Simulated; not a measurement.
Here is a calculation.

input.yaml

```yaml
crystal:
  lattice:
    - [1.5875736976, 0.9075109917, 5.1016196719]
    - [-1.5875736976, 0.9075109917, 5.1016196719]
    - [0.0, -1.8150219835, 5.1016196719]
  atoms:
    - { symbol: W, position: [0.0, 0.0, 0.0] }
    - { symbol: Ta, position: [0.5, 0.5, 0.5] }
    - { symbol: C, position: [0.250933, 0.250933, 0.250933] }
    - { symbol: C, position: [0.749067, 0.749067, 0.749067] }
hamiltonian:
  xc: pbe
  pseudopotentials: { kind: paw }
kpoints:
  mp_grid: { grid: [7, 7, 7] }
scf:
  occupations: { method: fermi_dirac, width: 0.05 }
output:
  forces: true
  stress: true
  eigenvalues: true
```

Potentials or basis: built-in PAW.

Run with:

```bash
$ dft run input.yaml --threads 2 --pin off --max-ram 5632MiB --backend cpu --events-out ev --progress --plain --runs-dir out
```

**Question.** Estimate the band gap on the k mesh.

**Answer.** None (metal or under the smearing width).

**Question.** What does it give for the largest force?

**Answer.** 0.031 eV/Å.

Stress tensor (GPa, compression positive):
```
-7.41  0.00  0.00
 0.00 -3.86 -0.47
 0.00 -0.47 -5.99
```

Caveat: the pressure holds a Pulay correction of +0.3 GPa for the finite cutoff. The run has no spin-orbit coupling, so splittings on Ta, W are missing.

Timing: the PBE single point behind this (4 atoms in its input) took 1.4 s of wall time on 2 threads of Intel Xeon 6975P-C (Granite Rapids), with a peak memory of 0.44 GiB. The host was shared, so the time is rough. The program was a development build.
